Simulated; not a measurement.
## What is wrong with this input? (Al₃Ru₂)

Someone meant to compute Al₃Ru₂ with PBEsol, plane waves and PAW and wrote this input.

```yaml
crystal:
  lattice:
    - [-1.538900875, 1.538900875, 7.14310203]
    - [1.538900875, -1.538900875, 7.14310203]
    - [1.538900875, 1.538900875, -7.14310203]
  atoms:
    - { symbol: Al, position: [0.0, 0.0, 0.0] }
    - { symbol: Al, position: [0.80618462, 0.80618462, 0.0] }
    - { symbol: Al, position: [0.60586857, 0.60586857, 0.0] }
    - { symbol: Ru, position: [0.19381538, 0.19381538, 0.0] }
    - { symbol: Ru, position: [0.39413143, 0.39413143, 0.0] }
basis:
  ecutwfc: 420
kpoints:
  mp_grid: { grid: [16, 16, 16] }
hamiltonian:
  xc: pbesol
scf:
  occupations: { method: gaussian, width: 0.1 }
  max_iter: 62
output:
  forces: true
  stress: true
  eigenvalues: true
```

Command:

```bash
dft run input.yaml --threads 1 --pin off --max-ram 2560MiB --backend cpu --events-out ev --progress --plain --runs-dir out
```

From the log (HF is the Harris–Foulkes energy, dr2 the density residual in eV):

```text
basis.fft_grid_basis auto: the FFT boxes are laid along the combinations [[1, 0, 1], [0, 1, 1], [0, 0, 1]] of the cell's own vectors, 3.078, 3.078 and 7.467 Å long. The dense box has 24×24×50 points. Along the cell's own vectors, as sized, it would have 50×50×50, 4.34 times as many. Of the 8 symmetry operations that the crystal satisfies within crystal.symmetry.tolerance (time reversal apart …
Pseudopotential: Al, paw, valence charge 3, recommended cutoff 420 eV (normal)
Pseudopotential: Ru, paw, valence charge 16, recommended cutoff 420 eV (normal)
Crystal: 5 atoms, lattice volume = 67.666 Å³
Basis set: ecut = 420 eV, 1331 PW (Γ), FFT grids on a1+a3, a2+a3, a3, exchange–correlation on 48×48×100 points (8 copies of the dense FFT grid, shifted against one another)
Bands: 26, of which v1, the nominal top of the filled ones, is band 21 counted from 1 (20 counted from 0)
Symmetry: 8 space group operations
Space group: I4mm (ITA 107), of the structure as read, at distance tolerance 4.1e-5 Å
k-points: 349 of 4096 (time reversal used)
PAW frozen core: Al, regenerated for the run's functional, and the local potential with it (the file was generated under x = pbe(κ = 0.804, μ = 0.2195), c = pbe(β = 0.0667))
PAW frozen core: Ru, regenerated for the run's functional, and the local potential with it (the file was generated under x = pbe(κ = 0.804, μ = 0.2195), c = pbe(β = 0.0667))
Initial density: superposition of atomic densities, corrected by the library's trained network
SCF iter   1: HF=-13209.683621 eV  Δρ=4.60e-3  dr2=1.88e-2
SCF iter   2: HF=-13209.680915 eV  Δρ=2.54e-3  dr2=7.16e-3
SCF iter   3: HF=-13209.679400 eV  Δρ=3.84e-4  dr2=2.87e-4
SCF iter   4: HF=-13209.679346 eV  Δρ=1.07e-4  dr2=2.93e-5
SCF iter   5: HF=-13209.679306 eV  Δρ=3.86e-5  dr2=5.25e-6
SCF iter   6: HF=-13209.679306 eV  Δρ=1.32e-5  dr2=2.12e-7
SCF iter   7: F=-13209.679306 eV  HF=-13209.679306 eV  Δρ=4.25e-6  dr2=4.44e-8
SCF 1 converged in 7 iterations: F = -13209.679306 eV  dr2 = 4.44e-8
SCF converged after 7 iterations
Free energy (F): -13209.679306 eV
E sigma→0 (E₀):  -13209.674656 eV
Entropy (-TS):   -0.009300 eV (-1.860 meV/atom)
Fermi energy:    14.630088 eV
--- Forces (eV/Å), atoms counted from 1 ---
  atom   1  Al    -0.00000000    -0.00000000    -1.46646849
  atom   2  Al    -0.00000000    -0.00000000    -1.32084355
  atom   3  Al     0.00000000     0.00000000     0.70918305
  atom   4  Ru     0.00000000     0.00000000    -0.46974720
  atom   5  Ru    -0.00000000     0.00000000     2.54792811
--- Stress (GPa, compression-positive) ---
        0.270421       0.000000      -0.000000
        0.000000       0.270421       0.000000
       -0.000000       0.000000      -1.468500
  P = ⅓ Tr σ = -0.3092 GPa (-3.092 kbar)
```

Problem. The run converged, but its numbers aren't those of the intended crystal and state. Why?

Solution. The fault is two atoms' positions swapped. Two unlike atoms sit on each other's sites. The cure is the atoms on their own sites.

The change to the input (which also takes the iteration limit of the reference run):

```diff
 crystal:
   atoms:
-    - { symbol: Al, position: [0.60586857, 0.60586857, 0.0] }
-    - { symbol: Ru, position: [0.19381538, 0.19381538, 0.0] }
+    - { symbol: Al, position: [0.19381538, 0.19381538, 0.0] }
+    - { symbol: Ru, position: [0.60586857, 0.60586857, 0.0] }
 scf:
-  max_iter: 62
```

With the mended input the run converges and gives a pressure of -1.03 GPa, a largest force of 0.032 eV/Å, no gap. The faulty run's energy lay 67.8 meV per atom higher.

The mended run took 30 s on 1 thread of Arm Neoverse V2 (shared host), peak memory 0.64 GiB.